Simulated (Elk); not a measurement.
# Bands of NbRh

```
Nb Rh
1.0
     2.85667    0.00000    0.00000
     0.00000    2.85667    0.00000
     0.00000    0.00000    3.88037
Nb Rh
1 1
Cartesian
  0.0000 0.0000 0.0000
  1.4283 1.4283 1.9402
```

Atoms are numbered in the order listed.

The cell is the one relaxed in the Materials Project (mp-1963), not relaxed further here; entries there can be hypothetical.

The calculation used Elk 11.2.3 with local patches, DFT, PBE, all-electron APW+lo, Dirac cores, scalar-relativistic bands.

Sampling and basis: a Γ-centred 11×11×9 k mesh, Fermi–Dirac smearing of 0.0272 eV, R·Kmax = 8 on the mean sphere radius, lmax = 10, no spin polarisation; no run of a second program bears this one out, and levels, gaps and moments can depend on Elk's basis and start.

Points in fractions of the reciprocal vectors of this cell: Γ (0, 0, 0), X (0, 0.5, 0), M (0.5, 0.5, 0), Z (0, 0, 0.5), R (0, 0.5, 0.5), A (0.5, 0.5, 0.5). The path joins them by straight lines in the order Γ–X–M–Γ–Z–R–A–Z–X; legs that retrace an earlier one aren't tabulated. Energies are in eV from the Fermi level.

(1) Metal or insulator at this level of theory?

(2) Tabulate bands 12 to 18, counted from the lowest band of the run, along the path.

## Answers

(1) No gap opens: metallic or semimetallic.

(2) 
| k (1/Å) | point | band 12 | band 13 | band 14 | band 15 | band 16 | band 17 | band 18 |
| --- | --- | --- | --- | --- | --- | --- | --- | --- |
| 0.00 | Γ | -2.15 | -2.15 | -0.98 | -0.61 | 1.08 | 4.01 | 4.01 |
| 0.22 |  | -2.27 | -2.08 | -0.84 | -0.73 | 1.08 | 2.28 | 3.89 |
| 0.44 |  | -2.56 | -1.88 | -1.03 | -0.61 | 0.72 | 1.26 | 2.99 |
| 0.66 |  | -2.86 | -1.60 | -1.37 | -0.73 | -0.50 | 1.90 | 2.10 |
| 0.88 |  | -2.84 | -1.63 | -1.34 | -1.31 | -1.14 | 1.49 | 2.47 |
| 1.10 | X | -2.89 | -1.72 | -1.59 | -1.36 | -1.23 | 1.27 | 2.54 |
| 1.37 |  | -3.26 | -2.77 | -1.68 | -0.12 | 0.10 | 1.18 | 2.91 |
| 1.65 |  | -3.82 | -2.04 | -0.07 | 1.14 | 1.52 | 1.62 | 3.16 |
| 1.92 |  | -4.51 | -0.38 | 1.20 | 2.03 | 2.92 | 3.18 | 3.40 |
| 2.20 | M | -4.74 | 0.57 | 1.33 | 3.38 | 3.38 | 3.49 | 3.49 |
| 2.46 |  | -4.49 | -0.19 | 0.96 | 2.36 | 2.91 | 3.22 | 3.51 |
| 2.72 |  | -3.75 | -1.55 | -0.45 | 1.55 | 1.71 | 2.15 | 2.58 |
| 2.98 |  | -2.85 | -2.69 | -1.54 | 0.64 | 0.88 | 1.40 | 1.80 |
| 3.24 |  | -2.90 | -1.93 | -1.30 | -0.14 | 0.54 | 1.23 | 2.43 |
| 3.50 |  | -2.36 | -2.03 | -0.79 | -0.77 | 1.08 | 1.98 | 3.71 |
| 3.75 | Γ | -2.15 | -2.15 | -0.98 | -0.61 | 1.08 | 4.01 | 4.01 |
| 3.96 |  | -2.07 | -2.07 | -1.16 | -0.59 | 0.83 | 3.63 | 3.68 |
| 4.16 |  | -1.86 | -1.86 | -1.60 | -0.53 | 0.10 | 2.48 | 2.94 |
| 4.36 |  | -2.11 | -1.59 | -1.59 | -0.94 | -0.48 | 1.52 | 2.25 |
| 4.56 | Z | -2.38 | -1.54 | -1.46 | -1.46 | -0.46 | 1.15 | 1.95 |
| 4.84 |  | -2.36 | -1.82 | -1.56 | -1.28 | -0.89 | 1.63 | 2.18 |
| 5.11 |  | -2.12 | -1.82 | -1.62 | -1.51 | -0.65 | 2.48 | 2.65 |
| 5.39 |  | -2.17 | -2.11 | -0.82 | -0.73 | 0.74 | 2.24 | 3.13 |
| 5.66 | R | -2.38 | -2.23 | -0.48 | 1.02 | 1.04 | 1.53 | 3.04 |
| 5.88 |  | -2.37 | -2.28 | -0.18 | 0.42 | 0.60 | 1.00 | 4.08 |
| 6.10 |  | -2.72 | -1.97 | -0.97 | -0.25 | 0.70 | 0.91 | 3.99 |
| 6.32 |  | -3.09 | -2.09 | -1.56 | -1.07 | 0.77 | 1.93 | 4.08 |
| 6.54 |  | -2.82 | -2.36 | -1.63 | -1.26 | 0.62 | 2.57 | 5.05 |
| 6.76 | A | -3.10 | -1.83 | -1.83 | -1.29 | 0.57 | 2.63 | 5.89 |
| 7.02 |  | -2.90 | -2.19 | -2.00 | -1.18 | 0.63 | 2.57 | 4.78 |
| 7.28 |  | -2.65 | -2.45 | -2.25 | -1.44 | 0.83 | 2.14 | 2.89 |
| 7.54 |  | -2.82 | -2.79 | -1.72 | -1.69 | 1.16 | 1.16 | 1.53 |
| 7.80 |  | -2.62 | -2.35 | -1.78 | -1.37 | -0.21 | 1.54 | 1.68 |
| 8.06 |  | -2.47 | -1.82 | -1.67 | -1.12 | -0.81 | 1.51 | 1.84 |
| 8.32 | Z | -2.38 | -1.54 | -1.46 | -1.46 | -0.46 | 1.15 | 1.95 |
| 8.59 |  | -2.31 | -1.60 | -1.38 | -1.28 | -0.73 | 1.36 | 2.35 |
| 8.87 |  | -2.37 | -1.86 | -1.09 | -0.91 | -0.72 | 1.25 | 2.63 |
| 9.14 |  | -2.44 | -1.90 | -1.35 | -0.86 | -0.42 | 1.70 | 2.23 |
| 9.41 |  | -2.48 | -1.73 | -1.40 | -1.19 | -1.01 | 1.63 | 2.43 |
| 9.68 | X | -2.89 | -1.72 | -1.59 | -1.36 | -1.23 | 1.27 | 2.54 |

Time and hardware: the Elk run behind this (2 atoms in its input) took 63 s of wall time on one thread (processor not recorded).
